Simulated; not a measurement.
**CuAgS, a database entry at a rescaled volume**

```
S Ag Cu
1.0
     2.00698    3.29224    0.00000
     2.00698   -3.29224    0.00000
     0.00000    0.00000   -7.89941
S Ag Cu
2 2 2
Direct
  0.80000 0.20000 0.75000
  0.20000 0.80000 0.25000
  0.00000 0.00000 0.00000
  0.00000 0.00000 0.50000
  0.46000 0.54000 0.75000
  0.54000 0.46000 0.25000
```

The numbers come from plane-wave PAW DFT: r2SCAN, with U_eff = 2.95 eV on Cu d (all-electron-ortho-atomic projectors), collinear spin, 500 eV, 6×6×3 Γ-centred k points, fermi-dirac occupations (width 0.0588 eV). Nothing was relaxed.

The state carries no moments; the state need not be the lowest.

Question: What does the stress say?

Answer: The pressure is 4.8 GPa (compression positive), so with the atoms held at these fractions the cell would first expand. The principal stresses 2.1, 6.1, 6.2 GPa differ, so its shape would change too.

Question: What is the band gap?

Answer: The gap is 0.95 eV, indirect or between spins (the least direct gap found is 1.07 eV).

Question: Which atom feels the largest force, and which way?

Answer: The largest is on Cu6 (and as large on other atoms): 0.19 eV/Å, components (0.00, 0.19, 0.00). It makes 180° with the line to a nearest neighbour, S2 at 2.24 Å, pointing away from it.

Question: Give the Bader charges.

Answer: Bader charges in e: Cu +0.42, Ag +0.35, S -0.76. In the mean Cu gives up most and S takes most.

Origin: a database entry at a rescaled volume. Caveats: the input typed no starting moments.

The run behind this (6 atoms in its input) needed 99 s (wall time) on one thread (processor not recorded). The program was a development build.
